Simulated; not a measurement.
**CrB2 (P6/mmm): how the settings move a single-point run**

How sensitive is a single-point run of CrB2 (P6/mmm) to its settings? A reference run comes first, then two runs with altered input.

Program: an electronic-structure code. Level of theory: reference: DFT PBE, scalar-relativistic, plane waves, PAW. These are calculated values, not measurements.

1 further run of the same task is left out (set aside as unsound or not needed). Runs told in other sessions of the task aren't counted.

## 1. The structure to begin with

It takes space group P6/mmm (No. 191, hexagonal). The conventional cell has a = 2.970 Å, b = 2.970 Å, c = 3.070 Å, α = 90.00°, β = 90.00°, γ = 120.00°. Around Cr (site symmetry 6/mmm) lie 12 B at 2.30 Å. B (site symmetry -6m2) is surrounded by 3 B at 1.71 Å and 6 Cr at 2.30 Å.

Coordinates:

```xyz
3
Lattice="2.9700 0.0000 0.0000 -1.4850 2.5721 0.0000 0.0000 0.0000 3.0700" Properties=species:S:1:pos:R:3 pbc="T T T"
Cr    0.0000    0.0000    0.0000
B     0.0000    1.7147    1.5350
B     1.4850    0.8574    1.5350
```

## 2. Baseline

Contents of input.yaml:

```yaml
crystal:
  lattice:
    - [2.9700002728, 0.0, 0.0]
    - [-1.4850001364, 2.5720956855, 0.0]
    - [0.0, 0.0, 3.0699982452]
  atoms:
    - { symbol: Cr, position: [0.0, 0.0, 0.0], spin: 2.0 }
    - { symbol: B, position: [0.3333333333, 0.6666666667, 0.5] }
    - { symbol: B, position: [0.6666666667, 0.3333333333, 0.5] }
basis:
  ecutwfc: 420
  ecutrho_ratio: 4
kpoints:
  mp_grid: { grid: [14, 14, 12] }
hamiltonian:
  xc: pbe
scf:
  occupations: { method: gaussian, width: 0.05 }
output:
  forces: true
  stress: true
  eigenvalues: true
  populations: true
magnetization:
  spin_polarized: true
```

Command:

```sh
$ dft run input.yaml --threads 4 --pin off --max-ram 9216MiB --backend cpu --events-out ev --progress --plain --runs-dir out
```

From the output:

```text
[...]
Basis set: ecut = 420 eV, 443 PW (Γ), exchange–correlation on 40×40×48 points (8 copies of the dense FFT grid, shifted against one another)
[...]
Magnetic group: BNS 191.233 (UNI 1463), of the structure as read, at distance tolerance 2.9e-5 Å
k-points: 168 of 2352
[...]
SCF iter   1: F=—  HF=-3695.830217 eV  |F-HF|=—  |Δ(HF+E_count)|=         —  Δρ=2.17e-1 (↑2.17e-1 ↓7.14e-2)  dr2=2.24e1  dr2_m=1.65e0  M=0.397 μB ∫|m|=0.430 μB  β_m=0.30  ethr=3.10e-3  ⟨swp⟩=4.0  Hψ=22247  notcnv=0
[...]
preconditioner: auto → none  [metal: Δε(μ)=0.002 eV  Ē_g=10.071 eV  σ=0.050 eV  W_gap=0.02  n_scr=8 (ndim 8)  ℏωp=26.6 eV  f_vac=0.000  D(μ)=1.98/eV (n_scr^D=20)  sad-step TF]
SCF iter   2: F=—  HF=-3692.047916 eV  |F-HF|=—  |Δ(HF+E_count)|=    3.78e0  Δρ=9.83e-2 (↑9.83e-2 ↓4.01e-2)  dr2=5.72e0  dr2_m=3.92e-1  M=0.676 μB ∫|m|=0.689 μB  β_m=0.42  ethr=3.10e-3  ⟨swp⟩=3.0  Hψ=13791  notcnv=0  defer=219
[...]
SCF iter  12: F=—  HF=-3690.590294 eV  |F-HF|=—  |Δ(HF+E_count)|=   1.11e-8  Δρ=7.74e-6 (↑7.74e-6 ↓2.96e-6)  dr2=3.05e-8  dr2_m=1.40e-9  M=1.205 μB ∫|m|=1.289 μB  β_m=0.90  ethr=6.09e-10  ⟨swp⟩=1.6  Hψ=5537  notcnv=0  defer=204
SCF iter  13: F=-3690.590294 eV  HF=-3690.590294 eV  |F-HF|=2.11e-10  |Δ(HF+E_count)|=  3.23e-10  Δρ=7.34e-7 (↑7.34e-7 ↓4.52e-7)  dr2=2.03e-10  dr2_m=7.82e-12  M=1.205 μB ∫|m|=1.289 μB  ethr=1.53e-10  ⟨swp⟩=4.3  Hψ=17914  notcnv=0
[...]
SCF converged after 13 iterations
Magnetization: 1.2053 μB (10.6027 up, 9.3973 down)
[...]
Free energy (F): -3690.590294 eV
[...]
E sigma→0 (E₀):  -3690.589008 eV
[...]
Fermi energy:    16.469726 eV
[...]
  P = ⅓ Tr σ = -4.6605 GPa (-46.605 kbar)
[...]
```

Wall time 1.6 s (4 threads of AMD EPYC 9R45 (Zen 5), shared host); peak memory 0.47 GiB.

## 3. Changed: accuracy low

Contents of input.yaml:

```yaml
crystal:
  lattice:
    - [2.970000272805, 0.0, 0.0]
    - [-1.485000136402, 2.572095685496, 0.0]
    - [0.0, 0.0, 3.0699982452]
  atoms:
    - { symbol: Cr, position: [0.0, 0.0, 0.0], spin: 2.0 }
    - { symbol: B, position: [0.3333333333333, 0.6666666666667, 0.5] }
    - { symbol: B, position: [0.6666666666667, 0.3333333333333, 0.5] }
basis:
  ecutwfc: 420
  ecutrho_ratio: 4
kpoints:
  mp_grid: { grid: [14, 14, 12] }
hamiltonian:
  xc: pbe
scf:
  occupations: { method: gaussian, width: 0.05 }
output:
  forces: true
  stress: true
  write_density: true
  write_potential: true
  elf: true
  volumetric_format: npy
magnetization:
  spin_polarized: true
accuracy: low
```

Command:

```sh
$ dft run input.yaml --threads 4 --pin off --max-ram 9216MiB --backend cpu --events-out ev --progress --plain --runs-dir out
```

Output:

```text
Warning: RAYON_NUM_THREADS=4 ignored (pool sized by the plan → 4); use --threads N
Engine: dft, x86_64-unknown-linux-gnu
Pseudopotentials: kind: paw
Pseudopotential: Cr, paw, valence charge 14, recommended cutoff 420 eV (normal), Cr.paw
Pseudopotential: B, paw, valence charge 3, recommended cutoff 420 eV (normal), B.paw
Functional definition: PBE
  parameter kappa = 0.804
  parameter beta = 0.06672455060314922
  exchange = pbe_x(kappa = kappa, mu = beta*pi^2/3)
  correlation = pbe_c(beta = beta)
Crystal: 3 atoms, lattice volume = 23.452 Å³
Basis set: ecut = 420 eV, 443 PW (Γ), exchange–correlation on 40×40×48 points (8 copies of the dense FFT grid, shifted against one another)
Bands: 15, of which v1, the nominal top of the filled ones, is band 10 counted from 1 (9 counted from 0)
Symmetry: 24 space group operations
Space group: P6/mmm (ITA 191), of the structure as read, at distance tolerance 2.9e-5 Å
Magnetic group: BNS 191.233 (UNI 1463), of the structure as read, at distance tolerance 2.9e-5 Å
k-points: 168 of 2352
Non-local potential: Cr, projectors of the file, l = 0: 3, l = 1: 2, l = 2: 3, l = 3: 1
Non-local potential: B, projectors of the file, l = 0: 2, l = 1: 2, l = 2: 1
PAW form: soft (Blöchl's): semilocal exchange-correlation on the pseudo side does not see the compensation charge
PAW one-centre angular grid: Cr, 590 points (default); XC on 64 Gauss nodes
PAW one-centre angular grid: B, 110 points (default); XC on 64 Gauss nodes
Initial density: superposition of atomic densities (chi_scale 0.1, normalization cell)
Starting moments: Σ|m| = 2 μB on 1 of 3 sites
Initial wavefunctions: pseudopotential atomic-orbital guess
Functional: x = pbe(κ = 0.804, μ = 0.2195149727645171), c = pbe(β = 0.06672455060314922)
SCF iter   1: F=—  HF=-3695.830216 eV  |F-HF|=—  |Δ(HF+E_count)|=         —  Δρ=2.17e-1 (↑2.17e-1 ↓7.14e-2)  dr2=2.24e1  dr2_m=1.65e0  M=0.397 μB ∫|m|=0.430 μB  β_m=0.30  ethr=3.10e-3  ⟨swp⟩=4.0  Hψ=22247  notcnv=0
Mixer restart at iter 1: flushing history
preconditioner: auto → none  [metal: Δε(μ)=0.002 eV  Ē_g=10.071 eV  σ=0.050 eV  W_gap=0.02  n_scr=8 (ndim 8)  ℏωp=26.6 eV  f_vac=0.000  D(μ)=1.98/eV (n_scr^D=20)  sad-step TF]
SCF iter   2: F=—  HF=-3692.047916 eV  |F-HF|=—  |Δ(HF+E_count)|=    3.78e0  Δρ=9.83e-2 (↑9.83e-2 ↓4.01e-2)  dr2=5.72e0  dr2_m=3.92e-1  M=0.676 μB ∫|m|=0.689 μB  β_m=0.42  ethr=3.10e-3  ⟨swp⟩=3.0  Hψ=13790  notcnv=0  defer=219
SCF iter   3: F=—  HF=-3690.226221 eV  |F-HF|=—  |Δ(HF+E_count)|=    1.82e0  Δρ=5.25e-2 (↑5.25e-2 ↓1.98e-2)  dr2=2.04e-1  dr2_m=2.26e-1  M=1.310 μB ∫|m|=1.384 μB  β_m=0.51  ethr=3.10e-3  ⟨swp⟩=2.9  Hψ=11670  notcnv=0  defer=195
SCF iter   4: F=—  HF=-3690.463078 eV  |F-HF|=—  |Δ(HF+E_count)|=   2.37e-1  Δρ=3.09e-2 (↑3.09e-2 ↓7.08e-3)  dr2=2.53e-1  dr2_m=4.35e-2  M=1.338 μB ∫|m|=1.443 μB  β_m=0.53  ethr=1.02e-3  ⟨swp⟩=2.5  Hψ=11939  notcnv=0  defer=200
SCF iter   5: F=—  HF=-3690.569899 eV  |F-HF|=—  |Δ(HF+E_count)|=   1.07e-1  Δρ=5.39e-3 (↑5.39e-3 ↓4.14e-3)  dr2=1.23e-2  dr2_m=1.87e-3  M=1.279 μB ∫|m|=1.378 μB  β_m=0.77  ethr=1.02e-3  ⟨swp⟩=3.0  Hψ=9368  notcnv=0  defer=200
SCF iter   6: F=—  HF=-3690.590425 eV  |F-HF|=—  |Δ(HF+E_count)|=   2.05e-2  Δρ=2.08e-3 (↑1.31e-3 ↓2.08e-3)  dr2=9.82e-4  dr2_m=3.90e-4  M=1.244 μB ∫|m|=1.338 μB  β_m=0.70  ethr=6.16e-5  ⟨swp⟩=2.5  Hψ=11785  notcnv=0  defer=204
SCF iter   7: F=—  HF=-3690.590349 eV  |F-HF|=—  |Δ(HF+E_count)|=   7.60e-5  Δρ=1.97e-3 (↑1.97e-3 ↓1.85e-3)  dr2=1.81e-5  dr2_m=7.63e-4  M=1.226 μB ∫|m|=1.316 μB  β_m=0.85  ethr=4.91e-6  ⟨swp⟩=2.4  Hψ=7813  notcnv=0  defer=204
SCF iter   8: F=—  HF=-3690.590294 eV  |F-HF|=—  |Δ(HF+E_count)|=   5.50e-5  Δρ=8.02e-4 (↑6.54e-4 ↓8.02e-4)  dr2=8.86e-6  dr2_m=1.11e-4  M=1.212 μB ∫|m|=1.298 μB  β_m=0.87  ethr=9.06e-8  ⟨swp⟩=2.1  Hψ=7887  notcnv=0  defer=204
SCF iter   9: F=—  HF=-3690.590297 eV  |F-HF|=—  |Δ(HF+E_count)|=   2.37e-6  Δρ=4.20e-4 (↑2.13e-4 ↓4.20e-4)  dr2=1.31e-5  dr2_m=2.05e-5  M=1.208 μB ∫|m|=1.292 μB  β_m=0.94  ethr=4.43e-8  ⟨swp⟩=2.0  Hψ=7628  notcnv=0  defer=204
SCF iter  10: F=—  HF=-3690.590294 eV  |F-HF|=—  |Δ(HF+E_count)|=   2.33e-6  Δρ=3.74e-5 (↑3.74e-5 ↓1.75e-5)  dr2=4.89e-7  dr2_m=4.98e-8  M=1.205 μB ∫|m|=1.288 μB  β_m=0.85  ethr=4.43e-8  ⟨swp⟩=1.6  Hψ=6575  notcnv=0  defer=204
SCF iter  11: F=—  HF=-3690.590294 eV  |F-HF|=—  |Δ(HF+E_count)|=   8.90e-8  Δρ=2.34e-5 (↑2.34e-5 ↓3.89e-6)  dr2=1.22e-7  dr2_m=3.44e-8  M=1.205 μB ∫|m|=1.288 μB  β_m=0.83  ethr=2.45e-9  ⟨swp⟩=2.1  Hψ=7772  notcnv=0  defer=204
SCF iter  12: F=—  HF=-3690.590294 eV  |F-HF|=—  |Δ(HF+E_count)|=   1.11e-8  Δρ=7.75e-6 (↑7.75e-6 ↓2.95e-6)  dr2=3.05e-8  dr2_m=1.40e-9  M=1.205 μB ∫|m|=1.289 μB  β_m=0.90  ethr=6.09e-10  ⟨swp⟩=1.6  Hψ=5536  notcnv=0  defer=204
SCF iter  13: F=-3690.590294 eV  HF=-3690.590294 eV  |F-HF|=2.05e-10  |Δ(HF+E_count)|=  3.27e-10  Δρ=7.24e-7 (↑7.24e-7 ↓4.49e-7)  dr2=1.98e-10  dr2_m=7.54e-12  M=1.205 μB ∫|m|=1.289 μB  ethr=1.53e-10  ⟨swp⟩=7.1  Hψ=27294  notcnv=0
SCF 1 converged in 13 iterations: F = -3690.590294 eV  dr2 = 1.98e-10
SCF converged after 13 iterations
Magnetization: 1.2053 μB (10.6027 up, 9.3973 down)
Absolute magnetization: 1.2885 μB (∫|ρ↑−ρ↓|, with the PAW one-centre terms)
Spin contamination: 0.0160 ħ² per cell (⟨S²⟩ above its minimum at these occupations)
Per-site moments (μB) at R_I (Å): [(1.1391427053398553, 0.9493347489721631), (-0.011584526689827986, 0.7073263135113784), (-0.011584526689827953, 0.7073263135113784)]
Free energy (F): -3690.590294 eV
Harris-Foulkes:  -3690.590294 eV  (|F-HF|=2.05e-10)
Internal energy: -3690.587722 eV  (E = F + TS)
E sigma→0 (E₀):  -3690.589008 eV
Entropy (-TS):   -0.002572 eV (-0.857 meV/atom)
Fermi energy:    16.469726 eV
--- Per-component energies (eV) ---
  E_band       = -138.895980
  E_kinetic    = 445.339906
  E_local      = -1464.055775  (includes V_loc(G=0)·N_el)
  E_nonlocal   = 102.100681
  E_hartree    = 640.348527
  E_xc         = -205.740463
  E_vxc        = -256.880510  (∫ρ·V_xc dr)
  E_paw        = -1353.227031  (= ΣΔE_a)
  E_vpaw       = -246.097046  (= ΣTr[D̂ρ^β])
  E_aug_tail   = 0.000403  (compensation charges beyond the density's cutoff)
  E_ewald      = -1855.353970
  E_smearing   = -0.002572  (= −TS)
  E_closure    = 0.000000  (closes the sum)
  Σ components = -3690.590294   (vs F -3690.590294, Δ=0.00e0)
--- Forces (eV/Å), atoms counted from 1 ---
  atom   1  Cr     0.00000000    -0.00000000     0.00000000
  atom   2  B      0.00000000     0.00000000     0.00000000
  atom   3  B     -0.00000000     0.00000000     0.00000000
  max |Σ_I F_I| component: 9.25e-17 eV/Å
--- Stress (GPa, compression-positive) ---
       -3.745143      -0.000000       0.000000
       -0.000000      -3.745143       0.000000
        0.000000       0.000000      -6.491343
  P = ⅓ Tr σ = -4.6605 GPa (-46.605 kbar)
--- Band table (eV; the first three rows and the last of 336) ---
  k-point 0 ↑: bands = ["-56.1381", "-27.5467", "-27.4055", "-27.4055", "1.7400", "12.6392", "12.6392", "12.7608", "13.6957", "16.0663", "16.0663", "18.5510", "18.5510", "21.7279", "21.7279"]
  k-point 1 ↑: bands = ["-56.1376", "-27.5532", "-27.4050", "-27.4050", "1.8359", "12.1432", "12.7149", "12.7149", "14.0975", "15.9173", "15.9173", "18.4163", "18.4163", "22.0004", "22.0004"]
  k-point 2 ↑: bands = ["-56.1363", "-27.5709", "-27.4035", "-27.4035", "2.1164", "11.0610", "12.9393", "12.9393", "14.6219", "15.5591", "15.5591", "18.0325", "18.0325", "22.7172", "22.7172"]
  k-point 167 ↓: bands = ["-54.8131", "-26.3275", "-26.3010", "-26.2065", "7.0477", "7.6514", "9.8287", "12.2315", "12.3699", "18.0847", "18.9555", "19.1690", "19.2982", "19.7525", "22.3188"]
```

Wall time 1.7 s (4 threads of AMD EPYC 9R45 (Zen 5), shared host); peak memory 0.44 GiB.

The changed keys (accuracy) make no visible difference here (energy 0.0 meV/atom).

(Continued in part 2 of 2.)
